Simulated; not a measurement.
AlN: the effect of functional

AlN:

```
Al N
1.0
     0.00000    2.04799    2.04799
     2.04799    0.00000    2.04799
     2.04799    2.04799    0.00000
Al N
1 1
Direct
  0.50000 0.50000 0.50000
  0.00000 0.00000 0.00000
```

Measurements of this composition are mostly on another form, of space group No. 186.

The cell isn't the ideal one: volume scaled by 1.02.

Alike in all runs:

| Property | Result |
| --- | --- |
| Program | unnamed code |
| Task | single point |
| Potentials or basis | all-electron LAPW, scalar-relativistic |
| Cutoff | 317 eV (chosen from the basis error) |
| Basis error allowed | 0.001 eV/atom |
| k mesh | 11 × 11 × 11 |
| Occupations | fermi-dirac, width 0.05 eV |
| Spin | no spin polarisation |

```csv
functional,gap on the mesh (eV),pressure (GPa)
LDA,?,?
PBEsol,4.32,-9.1
r2SCAN,5.23,-10.7
```

Task: What does the run with functional LDA give?

Result: gap on the mesh 4.22 eV; pressure -15.3 GPa.

Caveats: an odd mesh through Γ misses points on the zone boundary, where band edges often lie.

Runs at the PBE level aren't shown here.

Wall time of the runs with 2 atoms in the input: PBEsol single point, 2.8 s; LDA single point, 3 s; r2SCAN single point, 3.7 s. They ran on one thread of Intel Xeon 6975P-C (Granite Rapids). Each time covers all that its run computed. The hosts were shared, so the times are rough. The program was a development build.
